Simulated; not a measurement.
MnO2:

```
CELL_PARAMETERS angstrom
1.42843 0.82471 4.58393
-1.42843 0.82471 4.58393
0.00000 -1.64941 4.58393
ATOMIC_POSITIONS crystal
Mn 0.00000 0.00000 0.00000
O 0.73564 0.73564 0.73564
O 0.26436 0.26436 0.26436
```

Measurements of this composition are mostly on another form, of space group No. 136.

Base run:

```yaml
Program: an electronic-structure code
Functional: PBEsol
Potentials_or_basis: all-electron LAPW, non-relativistic
Cutoff: 418 eV
Density_cutoff: 1672 eV
Basis_error_allowed: 0.002 eV/atom
k_mesh: 11 × 11 × 11
Occupations: fermi-dirac, width 0.05 eV
Spin: collinear spin, ferromagnetic start
Starting_moments: "[4.0, 0.0, 0.0] μB"
```

Its results: band gap on the k mesh 0.75 eV, indirect (least direct gap 0.80 eV); pressure -0.8 GPa; net moment 3.00 μB per cell; site moments Mn +2.72; O +0.05 μB; largest force 0.068 eV/Å.

Question: After a change of settings the same cell gave: band gap on the k mesh 0.78 eV, indirect (least direct gap 0.85 eV); pressure -2.0 GPa; net moment 3.00 μB per cell; site moments Mn +2.49; O +0.05 μB; largest force 0.160 eV/Å. Which change was it?
A. functional from PBEsol to r2SCAN; potentials or basis from all-electron LAPW, non-relativistic to all-electron LAPW, scalar-relativistic
B. potentials or basis from all-electron LAPW, non-relativistic to all-electron PAW datasets made for the crystal
C. functional from PBEsol to LDA; potentials or basis from all-electron LAPW, non-relativistic to all-electron LAPW, scalar-relativistic

Answer: B.

Caveats: a cell with one magnetic atom can't hold antiferromagnetic order, which such compounds often take.

Not every run made on this cell is shown here.

Wall times with 3 atoms in the input: LDA band structure, 14 s; r2SCAN band structure, 20 s; PBEsol band structure (4 runs), 23 to 29 s each; PBEsol single point, 30 s. They ran on 4 threads of various AMD EPYC, Arm Neoverse and Intel Xeon processors. Launch command: `dft run input.yaml --threads 4 --pin off --max-ram 12288MiB --backend cpu --events-out ev --progress --plain --runs-dir out`. This isn't a like-for-like benchmark. The hosts were shared, so the times are rough. The program was a development build.
